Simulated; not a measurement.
The calculation used DFT PBE, scalar-relativistic, plane waves, PAW. All cells share a 420 eV cutoff and Γ-centred k meshes spaced at most 0.3 Å⁻¹ (0.19 for metals, 2π included).

These are static lattice energies at zero pressure. Only the structures computed here compete, so a lower one can exist. For metals, differences of a few meV/atom aren't resolved. No run is spin-polarised.

5 distinct structures were compared, and only named types are asked about.

Q: Which is lower for Sc2Al, the Ni2In or the cubic Laves (C15) structure, and by how much?

A: The Ni2In structure, by 558 meV/atom. It takes 21.3 Å³/atom against 22.2.

Timing: 9 of the runs behind this (PBE cell relaxation) took 19 s to 5.4 min of wall time each (median 45 s), on 1 to 4 threads of various Arm Neoverse and Intel Xeon processors (where recorded). Some shared hosts; development build.
